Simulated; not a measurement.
# MoP2: one candidate structure, part 2 of 2

Where does MoP2 go from the start given, structure listed in a database for this formula (Cmc2_1, No. 36)?

DFT PBE, scalar-relativistic, plane waves, PAW. The steps go on from the part before.

### Step 4. Results

This closing draws on all 2 parts. Changes of volume or cell count from the first structure of part 1.

Formation energies count from the elements, computed with the same settings in runs not shown here.

```
                          quantity                                                                       value
               cell (conventional)  a = 3.162 Å, b = 11.227 Å, c = 5.006 Å, α = 90.00°, β = 90.00°, γ = 90.00°
                       space group                                                             Cmc2_1 (No. 36)
                            volume                                                               14.81 Å³/atom
                   gap on the mesh                                                                none (metal)
formation energy from the elements                                                              -0.550 eV/atom
```

The space group stayed Cmc2_1, and from the first guess the volume went from 14.74 to 14.81 Å³/atom. With -0.55 eV/atom it lies under the elements, which doesn't yet make it stable against other compounds of them.

Wall time of the runs with 6 atoms in the input: PBE single point, 9.5 s; PBE cell relaxation, 6.4 min. They ran on one thread of Arm Neoverse V1. Launch command: `dft run input.yaml --threads 1 --pin off --max-ram 2560MiB --backend cpu --events-out ev --progress --plain --runs-dir out`. Each time covers all that its run computed. The hosts were shared, so the times are rough. The program was a development build.
